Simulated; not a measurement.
Input of a run:

The input input.yaml:

```yaml
crystal:
  lattice:
    - [3.9755720963, 2.29529762, 2.6165425814]
    - [-3.9755720963, 2.29529762, 2.6165425814]
    - [0.0, -4.59059524, 2.6165425814]
  atoms:
    - { symbol: Si, position: [0.28432908, 0.5, 0.71567092] }
    - { symbol: Si, position: [0.5, 0.71567092, 0.28432908] }
    - { symbol: Si, position: [0.71567092, 0.28432908, 0.5] }
    - { symbol: O, position: [0.333518335, 0.666481665, 0.0] }
    - { symbol: O, position: [0.666481665, 0.0, 0.333518335] }
    - { symbol: O, position: [0.0, 0.333518335, 0.666481665] }
    - { symbol: O, position: [0.69051177, 0.5, 0.30948823] }
    - { symbol: O, position: [0.5, 0.30948823, 0.69051177] }
    - { symbol: O, position: [0.30948823, 0.69051177, 0.5] }
hamiltonian:
  xc: r2scan
  pseudopotentials: { kind: paw }
  dispersion: d3bj
kpoints:
  mp_grid: { grid: [5, 5, 5] }
scf:
  occupations: { method: fermi_dirac, width: 0.05 }
output:
  forces: true
  stress: true
  eigenvalues: true
relax:
  f_tol: 0.01
  max_steps: 40
  cell: { stress_tol: 0.05 }
```

Potentials or basis: built-in PAW.

The run is started by

```sh
$ dft run input.yaml --threads 4 --pin off --max-ram 11264MiB --backend cpu --events-out ev --progress --plain --runs-dir out
```

Estimate the relaxed cell.

a = 5.265 Å, b = 5.265 Å, c = 5.265 Å, α = 97.42°, β = 97.42°, γ = 97.42°.

Estimate the relaxed volume.

15.77 Å³/atom.

Estimate the band gap on the k mesh.

6.37 eV, direct.

Estimate the space group after relaxing (to 0.05 Å).

R32 (No. 155).

The path:
| step | energy change (eV) | largest force (eV/Å) | volume (Å³) |
| --- | --- | --- | --- |
| 1 | 0.0000 | 0.0926 | 143.26 |
| 2 | -0.0014 | 0.0580 | 142.85 |
| 3 | -0.0027 | 0.0224 | 142.07 |
| 4 | -0.0029 | 0.0053 | 141.90 |
| 5 | -0.0024 | 0.0053 | 141.90 |

Caveat: odd divisions of the mesh miss points on the zone boundary, where band edges often lie, so the gap on the mesh can be too wide; the plane-wave basis is chosen anew once the cell has moved, so the energies of steps on either side of that aren't comparable; the PAW data sets come from PBE, with cores solved anew for the run's functional, which leaves a small shift of forces and pressure; the dispersion damping was fitted for another functional or another form of the correction. A k mesh can miss the band edges.

Time and hardware: the r2SCAN+D3(BJ) cell relaxation behind this (9 atoms in its input) took 24 s of wall time on 4 threads of Arm Neoverse V2, with a peak memory of 0.67 GiB. The host was shared with other jobs. The program was a development build.
